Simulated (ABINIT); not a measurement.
Crystal: YN.

```
CELL_PARAMETERS angstrom
0.00000 2.64799 2.64799
2.64799 0.00000 2.64799
2.64799 2.64799 0.00000
ATOMIC_POSITIONS crystal
Y 0.00000 0.00000 0.00000
N 0.25000 0.25000 0.25000
```

The cell comes from a database or a generator and needn't be the stable form of this composition.

Program: ABINIT 10.8.3 (patched build). Alike in all runs: task single point; potentials or basis JTH PAW PBE v2.0; no spin polarisation; cell as given; k mesh 9 × 9 × 9; cutoff (eV) 844; smearing fermi-dirac 0.05 eV.

Question: Order these runs on this cell by their pressure, lowest first.
A. level BLYP
B. level revPBE
C. level PBE
D. level AM05
E. level LDA

Answer: E (-7.1 GPa), D (-4.2 GPa), C (-1.2 GPa), B (0.5 GPa), A (2.2 GPa).

Caveats: the PAW data sets were made with another functional, which shifts forces and pressure a little (some runs).

Time and hardware: 5 timed runs behind this (inputs of 2 atoms) needed 26 to 33 s of wall time each (median 31 s), on one thread of Arm Neoverse V2. The hosts were shared, so the times are rough.
